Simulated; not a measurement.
# Ti2O (P-3m1): notebook

Aim: see how the results for Ti2O move with the level of theory and the settings. Levels: RPBE+D3(BJ), HSE06, r2SCAN+rVV10. Tasks: electron localisation function, single point.

Everything below comes from runs of the program. Logs are shortened: lines on timing, memory, paths and dates and some standing lists are left out, and cuts for length are marked.

### Step 1. The crystal as given

It takes space group P-3m1 (No. 164, trigonal). Conventional cell: a = 2.919 Å, b = 2.919 Å, c = 4.713 Å, α = 90.00°, β = 90.00°, γ = 120.00°. Ti (site symmetry 3m) is surrounded by 3 O at 2.14 Å. O (site symmetry -3m) is surrounded by 6 Ti at 2.14 Å.

### Step 2. Electron localisation function, RPBE+D3(BJ)

File input.yaml:

```yaml
crystal:
  lattice:
    - [2.9194, 0.0, 0.0]
    - [-1.4597, 2.5282745638, 0.0]
    - [0.0, 0.0, 4.713]
  atoms:
    - { symbol: Ti, position: [0.3333333333, 0.6666666667, 0.72126] }
    - { symbol: Ti, position: [0.6666666667, 0.3333333333, 0.27874] }
    - { symbol: O, position: [0.0, 0.0, 0.0] }
hamiltonian:
  xc: rpbe
  pseudopotentials: { kind: nc, accuracy: stringent }
  dispersion: d3bj
kpoints:
  mp_grid: { grid: [10, 10, 6] }
scf:
  occupations: { method: cold, width: 0.1 }
output:
  forces: true
  stress: true
  eigenvalues: true
  write_density: true
  write_potential: true
  elf: true
  volumetric_format: npy
```

Potentials or basis: PseudoDojo stringent (PBE files).

Run with:

```
dft run input.yaml --threads 2 --pin off --max-ram 5120MiB --backend cpu --events-out ev --progress --plain --runs-dir out
```

Output:

```text
Warning: RAYON_NUM_THREADS=2 ignored (pool sized by the plan → 2); use --threads N
Engine: dft, aarch64-unknown-linux-gnu
Pseudopotentials: kind: nc
Pseudopotential: Ti, nc, valence charge 12, recommended cutoff 1142.878222 eV (normal), Ti.nc.paw (PseudoDojo's, or run here from an input of PseudoDojo's; its table is named by hamiltonian.pseudopotentials.accuracy)
Pseudopotential: O, nc, valence charge 6, recommended cutoff 1251.723767 eV (normal), O.nc.paw (PseudoDojo's, or run here from an input of PseudoDojo's; its table is named by hamiltonian.pseudopotentials.accuracy)
Functional definition: RPBE
  parameter kappa = 0.804
  parameter beta = 0.06672455060314922
  exchange = rpbe_x(kappa = kappa, mu = beta*pi^2/3)
  correlation = pbe_c(beta = beta)
Crystal: 3 atoms, lattice volume = 34.787 Å³
Basis set: ecut = 1251.723767 eV, 3501 PW (Γ), exchange–correlation on 72×72×120 points (8 copies of the dense FFT grid, shifted against one another)
Bands: 19, of which v1, the nominal top of the filled ones, is band 15 counted from 1 (14 counted from 0)
Symmetry: 12 space group operations
Space group: P-3m1 (ITA 164), of the structure as read, at distance tolerance 3.3e-5 Å
k-points: 72 of 600
Non-local potential: Ti, projectors of the file, l = 0: 2, l = 1: 2, l = 2: 2
Non-local potential: O, projectors of the file, l = 0: 2, l = 1: 2, l = 2: 1
Initial density: superposition of atomic densities (chi_scale 0.1, normalization cell, long waves kept (reshape's long-wave potential 0.13 eV rms))
Initial wavefunctions: pseudopotential atomic-orbital guess
Functional: x = rpbe, c = pbe(β = 0.06672455060314922)
SCF iter   1: F=—  HF=-3698.989877 eV  |F-HF|=—  |Δ(HF+E_count)|=         —  Δρ=1.94e-1  dr2=2.58e1  ethr=3.10e-3  ⟨swp⟩=4.9  Hψ=5525  notcnv=0
preconditioner: auto → none  [metal: Δε(μ)=0.016 eV  Ē_g=6.501 eV  σ=0.100 eV  W_gap=0.11  n_scr=8 (ndim 8)  ℏωp=23.6 eV  f_vac=0.000  D(μ)=1.20/eV (n_scr^D=8)  sad-step TF]
SCF iter   2: F=—  HF=-3695.789363 eV  |F-HF|=—  |Δ(HF+E_count)|=    3.20e0  S|Δr|=    0.00e0  Δρ=8.49e-2  dr2=4.33e0  ethr=3.10e-3  ⟨swp⟩=3.6  Hψ=3080  notcnv=0  defer=1
SCF iter   3: F=—  HF=-3694.404735 eV  |F-HF|=—  |Δ(HF+E_count)|=    1.38e0  S|Δr|=    0.00e0  Δρ=3.80e-2  dr2=2.29e-1  ethr=3.10e-3  ⟨swp⟩=3.1  Hψ=3090  notcnv=0
SCF iter   4: F=—  HF=-3694.343235 eV  |F-HF|=—  |Δ(HF+E_count)|=   6.15e-2  S|Δr|=    0.00e0  Δρ=1.29e-2  dr2=2.84e-2  ethr=7.62e-4  ⟨swp⟩=3.1  Hψ=3288  notcnv=0  defer=1
SCF iter   5: F=—  HF=-3694.340522 eV  |F-HF|=—  |Δ(HF+E_count)|=   2.71e-3  S|Δr|=    0.00e0  Δρ=3.47e-3  dr2=1.13e-3  ethr=9.48e-5  ⟨swp⟩=2.0  Hψ=1866  notcnv=0  defer=1
SCF iter   6: F=—  HF=-3694.340957 eV  |F-HF|=—  |Δ(HF+E_count)|=   4.35e-4  S|Δr|=    0.00e0  Δρ=5.85e-4  dr2=5.11e-5  ethr=3.78e-6  ⟨swp⟩=2.9  Hψ=2430  notcnv=0  defer=1
SCF iter   7: F=—  HF=-3694.340873 eV  |F-HF|=—  |Δ(HF+E_count)|=   8.43e-5  S|Δr|=    0.00e0  Δρ=1.41e-4  dr2=5.93e-6  ethr=1.70e-7  ⟨swp⟩=2.1  Hψ=2441  notcnv=0  defer=1
SCF iter   8: F=-3694.340872 eV  HF=-3694.340872 eV  |F-HF|=1.22e-9  |Δ(HF+E_count)|=   3.43e-7  S|Δr|=    0.00e0  Δρ=1.77e-5  dr2=3.51e-8  ethr=3.33e-10  ⟨swp⟩=12.1  Hψ=13452  notcnv=0
SCF 1 converged in 8 iterations: F = -3694.340872 eV  dr2 = 3.51e-8
SCF converged after 8 iterations
Stability not checked: this state was not tested for a lower state beside it, because cold or Methfessel-Paxton smearing, or corrected tetrahedra, fill the levels in a way that the test cannot read (fill_not_monotonic; see scf.lower_state_search)
Free energy (F): -3694.340872 eV
Harris-Foulkes:  -3694.340872 eV  (|F-HF|=1.22e-9)
Internal energy: -3694.341230 eV  (E = F + TS)
E sigma→0 (E₀):  -3694.340991 eV
Entropy (-TS):   0.000357 eV (0.119 meV/atom)
Fermi energy:    16.239527 eV
--- Per-component energies (eV) ---
  E_band       = -233.118357
  E_kinetic    = 1593.510010
  E_local      = -2467.493818  (includes V_loc(G=0)·N_el)
  E_nonlocal   = -41.339340
  E_hartree    = 672.832103
  E_xc         = -595.218299
  E_vxc        = -663.463962  (∫ρ·V_xc dr)
  E_ewald      = -2848.355238
  E_disp       = -8.276647  (pairwise vdW)
  E_smearing   = 0.000357  (= −TS)
  E_closure    = 0.000000  (closes the sum)
  Σ components = -3694.340872   (vs F -3694.340872, Δ=0.00e0)
--- Forces (eV/Å), atoms counted from 1 ---
  atom   1  Ti     0.00000000     0.00000000     1.26025630
  atom   2  Ti    -0.00000000    -0.00000000    -1.26025630
  atom   3  O     -0.00000000     0.00000000     0.00000000
  max |Σ_I F_I| component: 5.26e-31 eV/Å
--- Stress (GPa, compression-positive) ---
      -27.810659      -0.000000      -0.000000
       -0.000000     -27.810659      -0.000000
       -0.000000       0.000000     -20.121299
  P = ⅓ Tr σ = -25.2475 GPa (-252.475 kbar)
--- Band table (eV; the first three rows and the last of 72) ---
  k-point 0: bands = ["-40.9649", "-40.7846", "-17.6869", "-16.9191", "-16.9191", "-16.8087", "-16.7945", "-16.7945", "-4.8061", "8.6634", "10.4854", "10.4854", "12.5158", "15.7931", "16.6486", "16.7082", "16.7082", "17.1868", "17.1868"]
  k-point 1: bands = ["-40.9580", "-40.7917", "-17.6367", "-16.9160", "-16.9160", "-16.8656", "-16.7977", "-16.7977", "-4.7873", "8.5268", "10.4616", "10.4616", "12.8419", "15.5091", "16.6621", "16.6621", "16.9655", "17.2042", "17.2042"]
  k-point 2: bands = ["-40.9420", "-40.8082", "-17.5041", "-17.0116", "-16.9091", "-16.9091", "-16.8045", "-16.8045", "-4.7498", "8.2875", "10.4154", "10.4154", "13.5963", "15.0481", "16.4542", "16.4542", "17.4289", "17.7051", "17.7051"]
  k-point 71: bands = ["-40.7912", "-40.7765", "-17.4433", "-17.4421", "-17.2908", "-17.1782", "-16.9114", "-16.8912", "-4.2563", "8.5406", "8.9535", "9.3971", "14.6027", "15.3449", "15.3554", "17.4575", "17.5672", "18.1059", "19.0210"]
```

Wall time 6 s (2 threads of Arm Neoverse V2, shared host); peak memory 0.44 GiB.

Results:

- Free energy: -3694.3409 eV
- Pressure: -25.2 GPa
- Largest force: 1.260 eV/Å
- Band gap on the k mesh: none (metal or under the smearing width)

Forces on the atoms (eV/Å):
```
Ti   0.000  0.000  1.260
Ti   0.000  0.000 -1.260
O    0.000  0.000  0.000
```

Stress tensor (GPa, compression positive):
```
-27.81   0.00   0.00
  0.00 -27.81   0.00
  0.00   0.00 -20.12
```

Levels at points of the mesh, in eV from the Fermi level:
| k point | band 13 | band 14 | band 15 | band 16 | band 17 | band 18 |
| --- | --- | --- | --- | --- | --- | --- |
| (0.00, 0.00, 0.00) | -3.72 | -0.45 | 0.41 | 0.47 | 0.47 | 0.95 |
| (0.00, 0.00, -0.50) | -2.00 | -1.63 | 0.12 | 0.12 | 1.42 | 1.97 |
| (0.00, -0.50, 0.00) | -2.80 | -1.40 | -0.49 | 1.25 | 1.68 | 2.99 |
| (0.00, -0.50, -0.50) | -1.59 | -1.43 | -0.64 | -0.39 | 0.83 | 2.95 |

Caveat: the potentials were made for another functional, which shifts forces and pressure; so large a pressure means that the cell lies far from this level's equilibrium, or that cutoff or potentials fall short; semilocal functionals often make such compounds metallic where correlation or magnetic order opens a gap, which also shifts bond lengths; pairwise dispersion overbinds metals, which lowers pressure and volume.

### Step 3. Electron localisation function, HSE06

File input.yaml:

```yaml
crystal:
  lattice: { a: 2.9194, b: 2.9194, c: 4.713, alpha: 90.0, beta: 90.0, gamma: 120.0 }
  space_group: 164
  reduce_to_primitive: true
  atoms:
    - { symbol: Ti, wyckoff: "2d", position: [0.3333333333, 0.6666666667, 0.72126] }
    - { symbol: O, wyckoff: "1a", position: [0.0, 0.0, 0.0] }
hamiltonian:
  xc: hse06
  pseudopotentials: { kind: paw }
kpoints:
  mp_grid: { grid: [6, 6, 3] }
scf:
  occupations: { method: gaussian, width: 0.15 }
output:
  forces: true
  stress: true
  eigenvalues: true
  write_density: true
  write_potential: true
  elf: true
  volumetric_format: npy
```

Potentials or basis: built-in PAW.

Run with:

```
dft run input.yaml --threads 2 --pin off --max-ram 5120MiB --backend cpu --events-out ev --progress --plain --runs-dir out
```

It took 14 s on 2 threads of Arm Neoverse V2, shared host; peak memory 0.79 GiB.

Results (log left out):

```yaml
Free_energy: -5568.2703 eV
Pressure: 6.0 GPa
Largest_force: 0.893 eV/Å
Band_gap_on_the_k_mesh: none (metal or under the smearing width)
```

Forces on the atoms (eV/Å):
```
Ti   0.000  0.000  0.893
Ti   0.000  0.000 -0.893
O    0.000  0.000  0.000
```

Stress tensor (GPa, compression positive):
```
 3.24  0.00  0.00
 0.00  3.24  0.00
 0.00  0.00 11.65
```

Levels at points of the mesh, in eV from the Fermi level:
```csv
k point,band 12,band 13,band 14,band 15,band 16,band 17,band 18,band 19
"(0.00, 0.00, 0.00)",-7.13,-4.89,-0.88,0.60,0.76,0.76,1.25,1.25
"(0.00, -0.50, 0.00)",-7.72,-3.48,-2.15,-1.19,1.70,2.17,3.59,3.76
```

Caveat: the k mesh is coarse (spacing up to 0.44 Å⁻¹), so the values aren't converged, least of all with exact exchange; the PAW data sets come from PBE, with cores solved anew for the run's functional, which leaves a small shift of forces and pressure; the thresholds are loose for stress.

### Step 4. Single point, r2SCAN+rVV10 (cell strained at random at fixed volume)

File input.yaml:

```yaml
crystal:
  lattice:
    - [2.919217, -0.055191, -0.02064]
    - [-1.507405, 2.57303, 0.031948]
    - [-0.03332, 0.040317, 4.683751]
  atoms:
    - { symbol: Ti, position: [0.3333333333, 0.6666666667, 0.72126] }
    - { symbol: Ti, position: [0.6666666667, 0.3333333333, 0.27874] }
    - { symbol: O, position: [0.0, 0.0, 0.0] }
hamiltonian:
  xc: r2scan
  pseudopotentials: { kind: paw, source: jth }
  dispersion: rvv10
kpoints:
  mp_grid: { grid: [8, 8, 5], shift: [0.5, 0.5, 0.5] }
scf:
  occupations: { method: fermi_dirac, width: 0.05 }
output:
  forces: true
  stress: true
  eigenvalues: true
  write_density: true
  write_potential: true
  elf: true
  volumetric_format: npy
basis:
  ecutwfc: "600 eV"
```

Potentials or basis: JTH PAW.

Run with:

```
dft run input.yaml --threads 2 --pin off --max-ram 5120MiB --backend cpu --events-out ev --progress --plain --runs-dir out
```

Run time: 15 s. Hardware: 2 threads of Arm Neoverse V2, shared host; peak memory 0.55 GiB.

The run converged. Its results:

```yaml
Free_energy: -5578.2611 eV
Pressure: 9.0 GPa
Largest_force: 1.067 eV/Å
Band_gap_on_the_k_mesh: none (metal or under the smearing width)
```

Forces on the atoms (eV/Å):
```
Ti   0.057  0.024  1.066
Ti  -0.057 -0.024 -1.066
O    0.000  0.000  0.000
```

Stress tensor (GPa, compression positive):
```
 5.72  5.38  3.71
 5.38  5.44 -2.05
 3.71 -2.05 15.80
```

Levels at points of the mesh, in eV from the Fermi level:
```
           k point  band 11  band 12  band 13  band 14  band 15  band 16  band 17  band 18  band 19
(0.06, 0.06, 0.10)    -6.72    -6.36    -3.56    -1.17     0.25     0.49     0.69     0.96     1.53
```

Caveat: semilocal functionals often make such compounds metallic where correlation or magnetic order opens a gap, which also shifts bond lengths; pairwise dispersion overbinds metals, which lowers pressure and volume; the cutoff lies under the one recommended for these potentials.

### Step 5. Electron localisation function, RPBE+D3(BJ)

File input.yaml:

```yaml
crystal:
  lattice: { a: 2.9194, b: 2.9194, c: 4.713, alpha: 90.0, beta: 90.0, gamma: 120.0 }
  space_group: 164
  reduce_to_primitive: true
  atoms:
    - { symbol: Ti, wyckoff: "2d", position: [0.3333333333, 0.6666666667, 0.72126] }
    - { symbol: O, wyckoff: "1a", position: [0.0, 0.0, 0.0] }
hamiltonian:
  xc: rpbe
  pseudopotentials: { kind: nc, accuracy: stringent }
  dispersion: d3bj
kpoints:
  mp_grid: { grid: [10, 10, 6] }
scf:
  occupations: { method: cold, width: 0.1 }
output:
  forces: true
  stress: true
  eigenvalues: true
  write_density: true
  write_potential: true
  elf: true
  volumetric_format: npy
```

Potentials or basis: PseudoDojo stringent (PBE files).

Run with:

```
dft run input.yaml --threads 2 --pin off --max-ram 5120MiB --backend cpu --events-out ev --progress --plain --runs-dir out
```

Output:

```text
Warning: RAYON_NUM_THREADS=2 ignored (pool sized by the plan → 2); use --threads N
crystal.space_group: 164 is read as P-3m1: the typed cell holds Ti2O1 (Ti 2d, O 1a). Least distances (Å): Ti–Ti 2.682, Ti–O 2.137, O–O 2.919
crystal.space_group generates its sites in this order, which a site index counts, at these fractional coordinates of the primitive cell where crystal.reduce_to_primitive is true, and else of the cell that is read (crystal.supercell repeats the list replica by replica, and crystal.defects acts on that): 0: Ti [0.333333, 0.666667, 0.721260]; 1: Ti [0.666667, 0.333333, 0.278740]; 2: O [0.000000, 0.000000, 0.000000];
[... 9 set-up lines as earlier in the session ...]
Crystal: 3 atoms, lattice volume = 34.787 Å³
Basis set: ecut = 1251.723767 eV, 3501 PW (Γ), exchange–correlation on 72×72×120 points (8 copies of the dense FFT grid, shifted against one another)
Bands: 19, of which v1, the nominal top of the filled ones, is band 15 counted from 1 (14 counted from 0)
[... 2 set-up lines as earlier in the session ...]
k-points: 72 of 600
[... 5 set-up lines as earlier in the session ...]
SCF iter   1: F=—  HF=-3698.989877 eV  |F-HF|=—  |Δ(HF+E_count)|=         —  Δρ=1.94e-1  dr2=2.58e1  ethr=3.10e-3  ⟨swp⟩=4.9  Hψ=5525  notcnv=0
preconditioner: auto → none  [metal: Δε(μ)=0.016 eV  Ē_g=6.501 eV  σ=0.100 eV  W_gap=0.11  n_scr=8 (ndim 8)  ℏωp=23.6 eV  f_vac=0.000  D(μ)=1.20/eV (n_scr^D=8)  sad-step TF]
SCF iter   2: F=—  HF=-3695.789361 eV  |F-HF|=—  |Δ(HF+E_count)|=    3.20e0  S|Δr|=    0.00e0  Δρ=8.49e-2  dr2=4.33e0  ethr=3.10e-3  ⟨swp⟩=3.6  Hψ=3080  notcnv=0  defer=1
SCF iter   3: F=—  HF=-3694.404739 eV  |F-HF|=—  |Δ(HF+E_count)|=    1.38e0  S|Δr|=    0.00e0  Δρ=3.80e-2  dr2=2.29e-1  ethr=3.10e-3  ⟨swp⟩=3.1  Hψ=3090  notcnv=0
SCF iter   4: F=—  HF=-3694.343233 eV  |F-HF|=—  |Δ(HF+E_count)|=   6.15e-2  S|Δr|=    0.00e0  Δρ=1.29e-2  dr2=2.84e-2  ethr=7.62e-4  ⟨swp⟩=3.1  Hψ=3288  notcnv=0  defer=1
SCF iter   5: F=—  HF=-3694.340521 eV  |F-HF|=—  |Δ(HF+E_count)|=   2.71e-3  S|Δr|=    0.00e0  Δρ=3.47e-3  dr2=1.13e-3  ethr=9.48e-5  ⟨swp⟩=2.0  Hψ=1866  notcnv=0  defer=1
SCF iter   6: F=—  HF=-3694.340955 eV  |F-HF|=—  |Δ(HF+E_count)|=   4.34e-4  S|Δr|=    0.00e0  Δρ=5.85e-4  dr2=5.11e-5  ethr=3.78e-6  ⟨swp⟩=2.9  Hψ=2430  notcnv=0  defer=1
SCF iter   7: F=—  HF=-3694.340873 eV  |F-HF|=—  |Δ(HF+E_count)|=   8.27e-5  S|Δr|=    0.00e0  Δρ=1.41e-4  dr2=5.93e-6  ethr=1.70e-7  ⟨swp⟩=2.1  Hψ=2441  notcnv=0  defer=1
SCF iter   8: F=-3694.340872 eV  HF=-3694.340872 eV  |F-HF|=1.23e-9  |Δ(HF+E_count)|=   3.42e-7  S|Δr|=    0.00e0  Δρ=1.77e-5  dr2=3.51e-8  ethr=3.33e-10  ⟨swp⟩=12.1  Hψ=13455  notcnv=0
SCF 1 converged in 8 iterations: F = -3694.340872 eV  dr2 = 3.51e-8
SCF converged after 8 iterations
Stability not checked: this state was not tested for a lower state beside it, because cold or Methfessel-Paxton smearing, or corrected tetrahedra, fill the levels in a way that the test cannot read (fill_not_monotonic; see scf.lower_state_search)
Free energy (F): -3694.340872 eV
Harris-Foulkes:  -3694.340872 eV  (|F-HF|=1.23e-9)
Internal energy: -3694.341230 eV  (E = F + TS)
E sigma→0 (E₀):  -3694.340991 eV
Entropy (-TS):   0.000357 eV (0.119 meV/atom)
Fermi energy:    16.239527 eV
--- Per-component energies (eV) ---
  E_band       = -233.118357
  E_kinetic    = 1593.510011
  E_local      = -2467.493819  (includes V_loc(G=0)·N_el)
  E_nonlocal   = -41.339340
  E_hartree    = 672.832104
  E_xc         = -595.218299
  E_vxc        = -663.463962  (∫ρ·V_xc dr)
  E_ewald      = -2848.355238
  E_disp       = -8.276647  (pairwise vdW)
  E_smearing   = 0.000357  (= −TS)
  E_closure    = 0.000000  (closes the sum)
  Σ components = -3694.340872   (vs F -3694.340872, Δ=0.00e0)
--- Forces (eV/Å), atoms counted from 1 ---
  atom   1  Ti    -0.00000000    -0.00000000     1.26025634
  atom   2  Ti     0.00000000     0.00000000    -1.26025634
  atom   3  O     -0.00000000     0.00000000     0.00000000
  max |Σ_I F_I| component: 2.22e-16 eV/Å
--- Stress (GPa, compression-positive) ---
      -27.810660      -0.000000      -0.000000
        0.000000     -27.810660       0.000000
       -0.000000       0.000000     -20.121299
  P = ⅓ Tr σ = -25.2475 GPa (-252.475 kbar)
--- Band table (eV; the first three rows and the last of 72) ---
  k-point 0: bands = ["-40.9649", "-40.7846", "-17.6869", "-16.9191", "-16.9191", "-16.8087", "-16.7945", "-16.7945", "-4.8061", "8.6634", "10.4854", "10.4854", "12.5158", "15.7931", "16.6486", "16.7082", "16.7082", "17.1868", "17.1868"]
  k-point 1: bands = ["-40.9580", "-40.7917", "-17.6367", "-16.9160", "-16.9160", "-16.8656", "-16.7977", "-16.7977", "-4.7873", "8.5268", "10.4616", "10.4616", "12.8419", "15.5091", "16.6621", "16.6621", "16.9655", "17.2042", "17.2042"]
  k-point 2: bands = ["-40.9420", "-40.8082", "-17.5041", "-17.0116", "-16.9091", "-16.9091", "-16.8045", "-16.8045", "-4.7498", "8.2875", "10.4154", "10.4154", "13.5963", "15.0481", "16.4542", "16.4542", "17.4289", "17.7051", "17.7051"]
  k-point 71: bands = ["-40.7912", "-40.7765", "-17.4433", "-17.4421", "-17.2908", "-17.1782", "-16.9114", "-16.8912", "-4.2563", "8.5406", "8.9535", "9.3971", "14.6027", "15.3449", "15.3554", "17.4575", "17.5672", "18.1059", "19.0210"]
```

Wall time 6.2 s (2 threads of Arm Neoverse V2, shared host); peak memory 0.44 GiB.

What came out:

```yaml
Free_energy: -3694.3409 eV
Pressure: -25.2 GPa
Largest_force: 1.260 eV/Å
Band_gap_on_the_k_mesh: none (metal or under the smearing width)
```

Forces on the atoms (eV/Å):
```
Ti   0.000  0.000  1.260
Ti   0.000  0.000 -1.260
O    0.000  0.000  0.000
```

Caveat: the potentials were made for another functional, which shifts forces and pressure; so large a pressure means that the cell lies far from this level's equilibrium, or that cutoff or potentials fall short; semilocal functionals often make such compounds metallic where correlation or magnetic order opens a gap, which also shifts bond lengths; pairwise dispersion overbinds metals, which lowers pressure and volume.

### Step 6. Overview

| task | level | potentials or basis | cell | k mesh | cutoff (eV) | smearing | other keys | mesh quality | gap on the mesh (eV) | pressure (GPa) | largest force (eV/Å) |
| --- | --- | --- | --- | --- | --- | --- | --- | --- | --- | --- | --- |
| electron localisation function | RPBE+D3(BJ) | PseudoDojo stringent (PBE files) | as given | 10 × 10 × 6 | 1252 | cold 0.1 eV | - | not flagged | none | -25.2 | 1.26 |
| electron localisation function | HSE06 | built-in PAW | as given | 6 × 6 × 3 | 420 | gaussian 0.15 eV | - | coarse | none | 6.0 | 0.89 |
| single point | r2SCAN+rVV10 | JTH PAW | cell strained at random at fixed volume | 8 × 8 × 5 | 600 | fermi-dirac 0.05 eV | basis.ecutwfc = 600 eV; kpoints.mp_grid.shift = [0.5, 0.5, 0.5] | not flagged | none | 9.0 | 1.07 |

Alike in all rows: no spin polarisation.

Caveats: some runs use coarse meshes; semilocal functionals often make such compounds metallic where correlation or magnetic order opens a gap, which also shifts bond lengths (some runs); pairwise dispersion overbinds metals, which lowers pressure and volume (some runs); the potentials were made for another functional, which shifts forces and pressure (some runs); so large a pressure means that the cell lies far from this level's equilibrium, or that cutoff or potentials fall short (some runs); the PAW data sets come from PBE, with cores solved anew for the run's functional, which leaves a small shift of forces and pressure (some runs); the thresholds are loose for stress (some runs); the cutoff lies under the one recommended for these potentials (some runs).

Absolute energies hang on the potentials; compare differences alone.
